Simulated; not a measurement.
**Li2CO3: a ladder of calculations**

Cell of run 1: a COD entry, taken as it stands.

Space group C2/c (No. 15); a = 8.3593, b = 4.9725, c = 6.1975 Å, β = 114.83°.

| site | Wyckoff | site symmetry | x | y | z |
| --- | --- | --- | --- | --- | --- |
| Li | 8f | 1 | 0.6965 | 0.9484 | 0.8344 |
| C | 4e | 2 | 0.5000 | 0.5657 | 0.2500 |
| O7 | 4e | 2 | 0.5000 | 0.8213 | 0.2500 |
| O9 | 8f | 1 | 0.1459 | 0.9365 | 0.3127 |

One atom of each set is listed; the run and its k-mesh use a cell of 12 atoms with edges of 4.86, 4.86, 6.20 Å.

Relaxed positions (PBE, cell held):

Li (0.6976, 0.9472, 0.8358)
C (0.5000, 0.5670, 0.2500)
O7 (0.5000, 0.8244, 0.2500)
O9 (0.1475, 0.9358, 0.3127)

All runs are DFT with the program (plane waves and PAW, scalar-relativistic unless spin–orbit coupling is named, Γ-centred meshes, Fermi–Dirac smearing where given) in this cell.

Run 1: PBE, gradients read without the response of the cores, atoms as given; 420 eV, 5×5×4 k-points, smearing 0.02 eV.
Run 2: PBE, gradients read without the response of the cores, atoms relaxed; 420 eV, 5×5×4 k-points, smearing 0.02 eV.
Run 3: r2SCAN, gradients read without the response of the cores, at the relaxed atoms; 500 eV, 5×5×4 k-points, smearing 0.02 eV.

```json
{"run": "1", "C V_zz (η)": "2.70 (0.12)", "O7 V_zz (η)": "-12.10 (0.97)", "O9 V_zz (η)": "12.45 (0.92)"}
```

The results of the other runs, out of order. V_zz in 10²¹ V/m²; 3 of the 4 sets of like atoms are followed.

| result | C V_zz (η) | O7 V_zz (η) | O9 V_zz (η) |
| --- | --- | --- | --- |
| A | 3.18 (0.13) | -12.75 (0.98) | 13.34 (0.87) |
| B | 2.66 (0.14) | -12.25 (0.98) | 12.88 (0.88) |

(1) Which result belongs to which run?

## Answers

(1) A is run 3, B is run 2. Taken one at a time, the functional (r2SCAN with its higher cutoff) moves the tensors on these sites by up to 0.52 (largest principal value of the change, on C), the positions of the atoms (as given or relaxed) by 0.44 (O9).

In runs 1, 3 the atoms aren't at the calculated equilibrium (largest force 0.99, 0.52 eV/Å).

Timing: 3 timed runs behind this (inputs of 12 atoms) took 8.1 to 21 s of wall time each, on one thread of Intel Xeon Platinum 8488C (Sapphire Rapids). Launch command: `dft run input.yaml --threads 1 --pin off --max-ram 3072MiB --backend cpu --events-out ev --progress --plain --runs-dir out`. The hosts were shared, and the program was a development build.
